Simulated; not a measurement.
A surface is cut from this relaxed crystal of ZrS:

Space group Fm-3m (No. 225). a = 5.229 Å, b = 5.229 Å, c = 5.229 Å, α = 90.00°, β = 90.00°, γ = 90.00°
| atom | site | symmetry | x | y | z |
| --- | --- | --- | --- | --- | --- |
| Zr | 4a | m-3m | 0.0000 | 0.0000 | 0.0000 |
| S | 4b | m-3m | 0.5000 | 0.0000 | 0.0000 |

Miller indices refer to the conventional cell of Fm-3m (No. 225), a = 5.229 Å, b = 5.229 Å, c = 5.229 Å, α = 90.00°, β = 90.00°, γ = 90.00°.

Level of theory: DFT PBE, scalar-relativistic, plane waves, PAW. Cutoff 420 eV, Gaussian smearing of 0.10 eV, no spin polarisation. A dipole correction acts along the normal.

A relaxed slab with low-index faces, about a nanometre thick, has these properties:

```json
{"Surface energy (mean of both faces)": "0.23 J/m²", "Work function": "3.35 eV"}
```

Task: Which low-index plane was cut, and which atoms end it?

Result: The (100) plane, with ZrS in the top plane and ZrS in the bottom one as cut, before relaxation. The planes from bottom to top: ZrS, ZrS, ZrS, ZrS, ZrS.

Cost: 4 of the runs behind this (inputs of 2 to 10 atoms) needed 3.7 to 92 s of wall time each, on one thread of AMD EPYC 9R45 (Zen 5) or Arm Neoverse V1. The hosts were shared, so the times are rough. The program was a development build.
